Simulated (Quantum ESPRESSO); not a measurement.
# HgTe (Coloradoite) (F-43m) in Quantum ESPRESSO: further runs

The runs below take HgTe (Coloradoite) through single point, equation of state, with RGE2.

Everything below comes from runs of Quantum ESPRESSO 7.5. Logs are shortened: lines on timing, memory, paths and dates and some standing lists are left out, and cuts for length are marked.

## Step 1: The crystal as given

It takes space group F-43m (No. 216, cubic). The conventional cell has a = 6.429 Å, b = 6.429 Å, c = 6.429 Å, α = 90.00°, β = 90.00°, γ = 90.00°. Around Hg (site symmetry -43m) lie 4 Te at 2.78 Å. Around Te (site symmetry -43m) lie 4 Hg at 2.78 Å.

## Step 2: Single point, RGE2, 31.22 Å³/atom

The input, pw.in:

```
&CONTROL
  calculation = 'scf'
  prefix = 'pwscf'
  outdir = './tmp'
  pseudo_dir = './pseudo'
  tprnfor = .true.
  tstress = .true.
  disk_io = 'nowf'
/
&SYSTEM
  ibrav = 0
  nat = 2
  ntyp = 2
  ecutwfc = 80
  nbnd = 26
  input_dft = 'XC-000I-000I-142L-143L-000I-000I'
  occupations = 'smearing'
  smearing = 'fd'
  degauss = 0.00367493
/
&ELECTRONS
  conv_thr = 4d-10
  electron_maxstep = 120
  mixing_beta = 0.5
/
ATOMIC_SPECIES
Hg   200.5920 Hg.upf
Te   127.6000 Te.upf
CELL_PARAMETERS angstrom
   0.0000000000    3.1488795465    3.1488795465
   3.1488795465    0.0000000000    3.1488795465
   3.1488795465    3.1488795465    0.0000000000
ATOMIC_POSITIONS crystal
Hg     0.0000000000    0.0000000000    0.0000000000
Te     0.7500000000    0.7500000000    0.7500000000
K_POINTS automatic
7 7 7 0 0 0
```

Potentials or basis: PseudoDojo 0.4.1 SR PBE standard.

Started as:

```sh
OMP_NUM_THREADS=1 pw.x -in pw.in > pw.out
```

pw.out:

```text
This program is part of the open-source Quantum ESPRESSO suite
     for quantum simulation of materials; please cite
         "P. Giannozzi et al., J. Phys.:Condens. Matter 21 395502 (2009);
         "P. Giannozzi et al., J. Phys.:Condens. Matter 29 465901 (2017);
         "P. Giannozzi et al., J. Chem. Phys. 152 154105 (2020);
     in publications or presentations arising from this work. More details at

     IMPORTANT: XC functional enforced from input :
     Exchange-correlation= XC-000I-000I-142L-143L-000I-000I
                           (   0   0 142 143   0   0   0)
     Any further DFT definition will be discarded
     Please, verify this is what you really want

     Message from routine setup:
     using ibrav=0 with symmetry is DISCOURAGED, use correct ibrav instead

     G-vector sticks info
     --------------------
     sticks:   dense  smooth     PW     G-vecs:    dense   smooth      PW
     Sum        1555    1555    439                40821    40821    6231

     Using Slab Decomposition

     bravais-lattice index     =            0
     lattice parameter (alat)  =       8.4153  a.u.
     unit-cell volume          =     421.4002 (a.u.)^3
     number of atoms/cell      =            2
     number of atomic types    =            2
     number of electrons       =        36.00
     number of Kohn-Sham states=           26
     kinetic-energy cutoff     =      80.0000  Ry
     charge density cutoff     =     320.0000  Ry
     scf convergence threshold =      4.0E-10
     mixing beta               =       0.5000
     number of iterations used =            8  plain     mixing
     Exchange-correlation= XC-000I-000I-142L-143L-000I-000I
                           (   0   0 142 143   0   0   0)

     celldm(1)=   8.415306  celldm(2)=   0.000000  celldm(3)=   0.000000
     celldm(4)=   0.000000  celldm(5)=   0.000000  celldm(6)=   0.000000

     crystal axes: (cart. coord. in units of alat)
               a(1) = (   0.000000   0.707107   0.707107 )
               a(2) = (   0.707107   0.000000   0.707107 )
               a(3) = (   0.707107   0.707107   0.000000 )

     reciprocal axes: (cart. coord. in units 2 pi/alat)
               b(1) = ( -0.707107  0.707107  0.707107 )
               b(2) = (  0.707107 -0.707107  0.707107 )
               b(3) = (  0.707107  0.707107 -0.707107 )

     PseudoPot. # 1 for Hg read from file:
     Hg.upf
     Pseudo is Norm-conserving + core correction, Zval = 20.0
     Generated using ONCVPSP code by D. R. Hamann
     Using radial grid of 1262 points,  7 beta functions with:
                l(1) =   0
                l(2) =   0
                l(3) =   1
                l(4) =   1
                l(5) =   2
                l(6) =   2
                l(7) =   3

     PseudoPot. # 2 for Te read from file:
     Te.upf
     Pseudo is Norm-conserving + core correction, Zval = 16.0
     Generated using ONCVPSP code by D. R. Hamann
     Using radial grid of 1294 points,  6 beta functions with:
                l(1) =   0
                l(2) =   0
                l(3) =   1
                l(4) =   1
                l(5) =   2
                l(6) =   2

     atomic species   valence    mass     pseudopotential
     Hg               20.00   200.59200     Hg( 1.00)
     Te               16.00   127.60000     Te( 1.00)

     24 Sym. Ops. (no inversion) found

   Cartesian axes

     site n.     atom                  positions (alat units)
         1        Hg     tau(   1) = (   0.0000000   0.0000000   0.0000000  )
         2        Te     tau(   2) = (   1.0606602   1.0606602   1.0606602  )

     number of k points=    20  Fermi-Dirac smearing, width (Ry)=  0.0037
                       cart. coord. in units 2pi/alat
        k(    1) = (   0.0000000   0.0000000   0.0000000), wk =   0.0058309
        k(    2) = (   0.1010153   0.1010153  -0.1010153), wk =   0.0466472
        k(    3) = (   0.2020305   0.2020305  -0.2020305), wk =   0.0466472
        k(    4) = (   0.3030458   0.3030458  -0.3030458), wk =   0.0466472
        k(    5) = (   0.2020305   0.0000000  -0.0000000), wk =   0.0349854
        k(    6) = (   0.3030458   0.1010153  -0.1010153), wk =   0.1399417
        k(    7) = (   0.4040610   0.2020305  -0.2020305), wk =   0.1399417
        k(    8) = (  -0.2020305  -0.4040610   0.4040610), wk =   0.1399417
        k(    9) = (  -0.1010153  -0.3030458   0.3030458), wk =   0.1399417
        k(   10) = (  -0.0000000  -0.2020305   0.2020305), wk =   0.0699708
        k(   11) = (   0.4040610   0.0000000  -0.0000000), wk =   0.0349854
        k(   12) = (   0.5050763   0.1010153  -0.1010153), wk =   0.1399417
        k(   13) = (  -0.1010153  -0.5050763   0.5050763), wk =   0.1399417
        k(   14) = (  -0.0000000  -0.4040610   0.4040610), wk =   0.0699708
        k(   15) = (   0.6060915  -0.0000000   0.0000000), wk =   0.0349854
        k(   16) = (  -0.0000000  -0.6060915   0.6060915), wk =   0.0699708
        k(   17) = (   0.4040610   0.2020305   0.0000000), wk =   0.1399417
        k(   18) = (  -0.2020305  -0.4040610   0.6060915), wk =   0.2798834
        k(   19) = (  -0.1010153  -0.5050763   0.7071068), wk =   0.1399417
        k(   20) = (  -0.0000000  -0.4040610   0.6060915), wk =   0.1399417

     Dense  grid:    40821 G-vectors     FFT dimensions: (  48,  48,  48)

     WARNING: libxc functional with ID  143 depends
      on external parameters: check the user_guide of
      QE if you need to modify them or to check their
      default values.

     Initial potential from superposition of free atoms

     starting charge      35.9997, renormalised to      36.0000
     Starting wfcs are   19 randomized atomic wfcs +    7 random wfcs

     Self-consistent Calculation

     iteration #  1     ecut=    80.00 Ry     beta= 0.50
     Davidson diagonalization with overlap
     ethr =  1.00E-02,  avg # of iterations =  5.2

     Threshold (ethr) on eigenvalues was too large:
     Diagonalizing with lowered threshold

     Davidson diagonalization with overlap
     ethr =  1.59E-04,  avg # of iterations =  4.1

     total energy              =    -542.04898847 Ry
     estimated scf accuracy    <       0.05825080 Ry

     iteration #  2     ecut=    80.00 Ry     beta= 0.50
     Davidson diagonalization with overlap
[... 50 lines left out ...]

     End of self-consistent calculation

          k = 0.0000 0.0000 0.0000 (  5029 PWs)   bands (ev):

  -105.1754 -53.5497 -53.5497 -53.5497 -26.7655 -26.7655 -26.7655 -26.7540
   -26.7540  -2.4202   2.3405   2.3405   2.3405   2.9769   2.9769   9.6498
    10.1748  10.1748  10.1748  14.2473  14.2473  14.2473  16.6537  19.9847
    19.9851  20.0537

          k = 0.1010 0.1010-0.1010 (  5065 PWs)   bands (ev):

  -105.1754 -53.5498 -53.5498 -53.5498 -26.7656 -26.7654 -26.7654 -26.7540
   -26.7540  -2.3032   2.3733   2.3733   2.3768   2.9736   2.9736   8.0730
     9.9088   9.9088  11.0018  14.2864  14.5806  14.5806  17.8148  18.8825
    18.8825  19.6169

          k = 0.2020 0.2020-0.2020 (  5063 PWs)   bands (ev):

  -105.1754 -53.5499 -53.5498 -53.5498 -26.7659 -26.7653 -26.7653 -26.7539
   -26.7539  -2.0228   2.4397   2.4397   2.5727   2.9786   2.9786   6.1279
     9.4090   9.4090  11.0457  15.0417  15.0417  15.5589  17.7940  18.8490
    18.8490  21.7113

          k = 0.3030 0.3030-0.3030 (  5090 PWs)   bands (ev):

  -105.1754 -53.5499 -53.5498 -53.5498 -26.7661 -26.7652 -26.7652 -26.7538
   -26.7538  -1.7788   2.4817   2.4817   2.9996   2.9996   3.1000   4.5117
     9.0641   9.0641  10.8974  15.1318  15.1318  16.9305  17.9322  19.9667
    19.9667  22.3060

          k = 0.2020 0.0000-0.0000 (  5065 PWs)   bands (ev):

  -105.1754 -53.5498 -53.5498 -53.5498 -26.7657 -26.7653 -26.7653 -26.7541
   -26.7539  -2.2638   2.3458   2.4056   2.4056   2.9529   2.9914   8.0263
     9.4882   9.4882  11.6737  13.3916  15.1322  15.1322  17.5931  18.3918
    20.0593  20.6702

          k = 0.3030 0.1010-0.1010 (  5087 PWs)   bands (ev):

  -105.1754 -53.5498 -53.5498 -53.5498 -26.7660 -26.7653 -26.7652 -26.7540
   -26.7538  -2.0358   2.4057   2.4792   2.5162   2.9505   3.0039   6.6052
     8.9016   8.9578  12.0384  13.6506  15.5703  15.7875  17.7003  19.3398
    19.7657  21.2398

          k = 0.4041 0.2020-0.2020 (  5112 PWs)   bands (ev):

  -105.1754 -53.5499 -53.5498 -53.5498 -26.7661 -26.7653 -26.7651 -26.7539
   -26.7537  -1.7740   2.4802   2.5300   2.8173   3.0133   3.0620   5.0093
     8.2943   8.6800  11.9415  14.4363  15.8461  16.1481  18.6502  19.5966
    20.4715  22.1199

          k =-0.2020-0.4041 0.4041 (  5094 PWs)   bands (ev):

  -105.1754 -53.5499 -53.5498 -53.5498 -26.7661 -26.7653 -26.7651 -26.7538
   -26.7537  -1.6894   2.5041   2.5301   2.9620   2.9941   3.3326   4.2964
     7.9533   8.8024  11.8689  14.6598  15.5941  17.2010  18.6274  19.7800
    19.8698  22.0707

          k =-0.1010-0.3030 0.3030 (  5078 PWs)   bands (ev):

  -105.1754 -53.5499 -53.5498 -53.5498 -26.7660 -26.7653 -26.7652 -26.7539
   -26.7538  -1.8563   2.4834   2.4909   2.7285   2.9581   3.0276   5.5123
     8.0572   9.2658  11.9092  14.8776  15.2720  15.7993  18.3787  18.9913
    20.5490  21.5877

          k =-0.0000-0.2020 0.2020 (  5076 PWs)   bands (ev):

  -105.1754 -53.5498 -53.5498 -53.5498 -26.7658 -26.7654 -26.7653 -26.7540
   -26.7539  -2.1303   2.4112   2.4253   2.4620   2.9534   2.9937   7.0426
     8.7745   9.7888  11.6999  14.2808  14.7586  15.3292  18.0869  18.8895
    19.0750  20.8888

          k = 0.4041 0.0000-0.0000 (  5073 PWs)   bands (ev):

  -105.1754 -53.5499 -53.5498 -53.5498 -26.7663 -26.7651 -26.7651 -26.7541
   -26.7536  -1.8852   2.4110   2.5716   2.5716   2.9574   3.0242   6.2230
     8.3679   8.3679  12.1466  12.9879  16.9245  16.9245  17.0184  20.2641
    21.2499  22.3804

          k = 0.5051 0.1010-0.1010 (  5091 PWs)   bands (ev):

  -105.1754 -53.5499 -53.5498 -53.5498 -26.7665 -26.7651 -26.7650 -26.7541
   -26.7535  -1.6748   2.4933   2.6418   2.6951   3.0325   3.1214   5.1868
     7.6631   8.0478  12.3143  13.3227  16.4598  17.3550  19.0116  20.7396
    21.6172  22.3384

          k =-0.1010-0.5051 0.5051 (  5094 PWs)   bands (ev):

  -105.1754 -53.5499 -53.5499 -53.5498 -26.7662 -26.7653 -26.7650 -26.7540
   -26.7535  -1.5682   2.5359   2.6427   2.8586   3.0055   3.4894   4.3604
     6.9898   8.1752  12.4205  14.4375  16.6874  16.9155  18.5378  20.0341
    21.4570  22.8067

          k =-0.0000-0.4041 0.4041 (  5102 PWs)   bands (ev):

  -105.1754 -53.5499 -53.5499 -53.5498 -26.7659 -26.7655 -26.7651 -26.7538
   -26.7537  -1.6524   2.5325   2.5757   2.9213   2.9648   3.1890   4.8327
     6.9811   8.6860  12.4953  14.8227  16.1500  16.3756  18.7113  18.7483
    21.3897  22.4694

          k = 0.6061-0.0000 0.0000 (  5093 PWs)   bands (ev):

  -105.1754 -53.5499 -53.5498 -53.5498 -26.7668 -26.7649 -26.7649 -26.7542
   -26.7533  -1.5519   2.4888   2.7312   2.7312   3.0508   3.3104   4.6691
     7.6370   7.6370  12.0070  12.5671  18.3166  18.8976  18.8976  20.4853
    22.5193  22.5195

          k =-0.0000-0.6061 0.6061 (  5096 PWs)   bands (ev):

  -105.1754 -53.5499 -53.5498 -53.5498 -26.7667 -26.7650 -26.7649 -26.7541
   -26.7534  -1.5041   2.5267   2.7321   2.7709   3.0371   3.6045   4.2385
     7.1597   7.6887  12.2306  13.1159  17.8208  18.4164  19.0885  20.6805
    22.1124  22.3571

          k = 0.4041 0.2020 0.0000 (  5091 PWs)   bands (ev):

  -105.1754 -53.5499 -53.5498 -53.5498 -26.7661 -26.7653 -26.7651 -26.7540
   -26.7537  -1.8138   2.4813   2.5447   2.6676   2.9818   3.0353   5.6857
     7.7564   8.7039  12.5821  13.8380  15.2603  16.8084  18.1321  20.6469
    20.7965  21.3568

          k =-0.2020-0.4041 0.6061 (  5099 PWs)   bands (ev):

  -105.1754 -53.5499 -53.5498 -53.5498 -26.7661 -26.7655 -26.7650 -26.7539
   -26.7536  -1.6263   2.5417   2.5840   2.8772   2.9907   3.3020   4.6158
     7.2420   8.2774  12.7624  14.4575  15.4507  17.3978  18.3706  20.2205
    20.9074  22.1820

          k =-0.1010-0.5051 0.7071 (  5083 PWs)   bands (ev):

  -105.1754 -53.5499 -53.5498 -53.5498 -26.7665 -26.7652 -26.7649 -26.7540
   -26.7534  -1.5430   2.5523   2.6698   2.7909   3.0164   3.4395   4.5159
     7.2398   7.5877  12.7994  13.4906  16.3011  17.9757  19.2499  21.1533
    21.6205  22.3878

          k =-0.0000-0.4041 0.6061 (  5115 PWs)   bands (ev):

  -105.1754 -53.5499 -53.5499 -53.5498 -26.7661 -26.7655 -26.7649 -26.7539
   -26.7535  -1.5221   2.5751   2.6575   2.8918   2.9555   3.6357   4.2490
     6.8689   7.6834  13.1019  14.5772  15.8696  16.7249  19.1777  20.4731
    22.3627  22.5824

     the Fermi energy is    10.2125 ev

!    total energy              =    -542.06673748 Ry
     estimated scf accuracy    <          1.1E-10 Ry
     smearing contrib. (-TS)   =      -0.00004641 Ry
     internal energy E=F+TS    =    -542.06669107 Ry

     The total energy is F=E-TS. E is the sum of the following terms:
     one-electron contribution =    -301.85088288 Ry
     hartree contribution      =     159.27163021 Ry
     xc contribution           =    -103.63862387 Ry
     ewald contribution        =    -295.84881452 Ry

     convergence has been achieved in   9 iterations

     Forces acting on atoms (cartesian axes, Ry/au):

     atom    1 type  1   force =     0.00000000    0.00000000    0.00000000
     atom    2 type  2   force =     0.00000000    0.00000000    0.00000000

     Total force =     0.000000     Total SCF correction =     0.000000

     Computing stress (Cartesian axis) and pressure

          total   stress  (Ry/bohr**3)                   (kbar)     P=       66.68
   0.00045331   0.00000000  -0.00000000           66.68        0.00       -0.00
  -0.00000000   0.00045331   0.00000000           -0.00       66.68        0.00
   0.00000000   0.00000000   0.00045331            0.00        0.00       66.68

=------------------------------------------------------------------------------=
   JOB DONE.
=------------------------------------------------------------------------------=
```

Wall time 25 s (1 thread of INTEL XEON PLATINUM 8581C at 2.30GHz (Emerald Rapids), shared host); peak memory 0.14 GiB.

Results:

```yaml
Free_energy: -7375.1937 eV
Pressure: 6.7 GPa
Band_gap_on_the_k_mesh: none (metal or under the smearing width)
```

Caveat: the potentials were made for another functional, which shifts forces and pressure.

## Step 3: Single point, RGE2, 31.89 Å³/atom

Changes to pw.in since step 2:

```diff
@@ -29,5 +29,5 @@
 CELL_PARAMETERS angstrom
-   0.0000000000    3.1488795465    3.1488795465
-   3.1488795465    0.0000000000    3.1488795465
-   3.1488795465    3.1488795465    0.0000000000
+   0.0000000000    3.1710554852    3.1710554852
+   3.1710554852    0.0000000000    3.1710554852
+   3.1710554852    3.1710554852    0.0000000000
 ATOMIC_POSITIONS crystal
```

Potentials or basis: PseudoDojo 0.4.1 SR PBE standard.

Started as:

```sh
OMP_NUM_THREADS=1 pw.x -in pw.in > pw.out
```

Wall time 27 s (1 thread of INTEL XEON PLATINUM 8581C at 2.30GHz (Emerald Rapids), shared host); peak memory 0.14 GiB.

The run converged. Its results:

```yaml
Free_energy: -7375.2431 eV
Pressure: 5.3 GPa
Band_gap_on_the_k_mesh: none (metal or under the smearing width)
```

Caveat: the potentials were made for another functional, which shifts forces and pressure.

## Step 4: Single point, RGE2, 32.55 Å³/atom

Changes to pw.in since step 3:

```diff
@@ -29,5 +29,5 @@
 CELL_PARAMETERS angstrom
-   0.0000000000    3.1710554852    3.1710554852
-   3.1710554852    0.0000000000    3.1710554852
-   3.1710554852    3.1710554852    0.0000000000
+   0.0000000000    3.1929255244    3.1929255244
+   3.1929255244    0.0000000000    3.1929255244
+   3.1929255244    3.1929255244    0.0000000000
 ATOMIC_POSITIONS crystal
```

Started as:

```sh
OMP_NUM_THREADS=1 pw.x -in pw.in > pw.out
```

Wall time 28 s (1 thread of INTEL XEON PLATINUM 8581C at 2.30GHz (Emerald Rapids), shared host); peak memory 0.14 GiB.

It converged, with:

```yaml
Free_energy: -7375.2815 eV
Pressure: 4.0 GPa
Band_gap_on_the_k_mesh: none (metal or under the smearing width)
```

Caveat: the potentials were made for another functional, which shifts forces and pressure.

## Step 5: Single point, RGE2, 33.22 Å³/atom

Changes to pw.in since step 4:

```diff
@@ -29,5 +29,5 @@
 CELL_PARAMETERS angstrom
-   0.0000000000    3.1929255244    3.1929255244
-   3.1929255244    0.0000000000    3.1929255244
-   3.1929255244    3.1929255244    0.0000000000
+   0.0000000000    3.2145000000    3.2145000000
+   3.2145000000    0.0000000000    3.2145000000
+   3.2145000000    3.2145000000    0.0000000000
 ATOMIC_POSITIONS crystal
```

Started as:

```sh
OMP_NUM_THREADS=1 pw.x -in pw.in > pw.out
```

Run time: 28 s. Hardware: 1 thread of INTEL XEON PLATINUM 8581C at 2.30GHz (Emerald Rapids), shared host; peak memory 0.14 GiB.

It converged, with:

| Property | Result |
| --- | --- |
| Free energy | -7375.3102 eV |
| Pressure | 2.9 GPa |
| Band gap on the k mesh | none (metal or under the smearing width) |

Caveat: the potentials were made for another functional, which shifts forces and pressure.

## Step 6: Single point, RGE2, 33.88 Å³/atom

Changes to pw.in since step 5:

```diff
@@ -29,5 +29,5 @@
 CELL_PARAMETERS angstrom
-   0.0000000000    3.2145000000    3.2145000000
-   3.2145000000    0.0000000000    3.2145000000
-   3.2145000000    3.2145000000    0.0000000000
+   0.0000000000    3.2357886999    3.2357886999
+   3.2357886999    0.0000000000    3.2357886999
+   3.2357886999    3.2357886999    0.0000000000
 ATOMIC_POSITIONS crystal
```

Potentials or basis: PseudoDojo 0.4.1 SR PBE standard.

Started as:

```sh
OMP_NUM_THREADS=1 pw.x -in pw.in > pw.out
```

Wall time 28 s (1 thread of INTEL XEON PLATINUM 8581C at 2.30GHz (Emerald Rapids), shared host); peak memory 0.15 GiB.

The run converged. Its results:

| Item | Value |
| --- | --- |
| Free energy | -7375.3301 eV |
| Pressure | 1.9 GPa |
| Band gap on the k mesh | none (metal or under the smearing width) |

Caveat: the potentials were made for another functional, which shifts forces and pressure.

## Step 7: Single point, RGE2, 34.54 Å³/atom

Changes to pw.in since step 6:

```diff
@@ -29,5 +29,5 @@
 CELL_PARAMETERS angstrom
-   0.0000000000    3.2357886999    3.2357886999
-   3.2357886999    0.0000000000    3.2357886999
-   3.2357886999    3.2357886999    0.0000000000
+   0.0000000000    3.2568009036    3.2568009036
+   3.2568009036    0.0000000000    3.2568009036
+   3.2568009036    3.2568009036    0.0000000000
 ATOMIC_POSITIONS crystal
```

Started as:

```sh
OMP_NUM_THREADS=1 pw.x -in pw.in > pw.out
```

Wall time 29 s (1 thread of INTEL XEON PLATINUM 8581C at 2.30GHz (Emerald Rapids), shared host); peak memory 0.15 GiB.

The run converged. Its results:

| Quantity | Value |
| --- | --- |
| Free energy | -7375.3423 eV |
| Pressure | 1.0 GPa |
| Band gap on the k mesh | none (metal or under the smearing width) |

Caveat: the potentials were made for another functional, which shifts forces and pressure.

## Step 8: Single point, RGE2, 35.21 Å³/atom

Changes to pw.in since step 7:

```diff
@@ -29,5 +29,5 @@
 CELL_PARAMETERS angstrom
-   0.0000000000    3.2568009036    3.2568009036
-   3.2568009036    0.0000000000    3.2568009036
-   3.2568009036    3.2568009036    0.0000000000
+   0.0000000000    3.2775454177    3.2775454177
+   3.2775454177    0.0000000000    3.2775454177
+   3.2775454177    3.2775454177    0.0000000000
 ATOMIC_POSITIONS crystal
```

Started as:

```sh
OMP_NUM_THREADS=1 pw.x -in pw.in > pw.out
```

It took 29 s on 1 thread of INTEL XEON PLATINUM 8581C at 2.30GHz (Emerald Rapids), shared host; peak memory 0.15 GiB.

Results (log left out):

| Quantity | Value |
| --- | --- |
| Free energy | -7375.3476 eV |
| Pressure | 0.2 GPa |
| Band gap on the k mesh | none (metal or under the smearing width) |

Caveat: the potentials were made for another functional, which shifts forces and pressure.

## Step 9: Equation of state, RGE2

Potentials or basis: PseudoDojo 0.4.1 SR PBE standard.

No new run: the results of the series are fitted here.

What came out:

- Equilibrium volume: 35.44 Å³/atom (rough: see the caveat)
- Bulk modulus: 38 GPa (rough)

Energy against volume, from the lowest point:
| volume (Å³/atom) | energy (meV/atom) |
| --- | --- |
| 31.223 | 76.93 |
| 31.887 | 52.22 |
| 32.551 | 33.01 |
| 33.215 | 18.70 |
| 33.880 | 8.74 |
| 34.544 | 2.65 |
| 35.208 | 0.00 |

Caveat: the potentials were made for another functional, which shifts forces and pressure; the minimum lies near or beyond the end of the volumes run. The run has no spin-orbit coupling, so splittings on Hg, Te are missing.
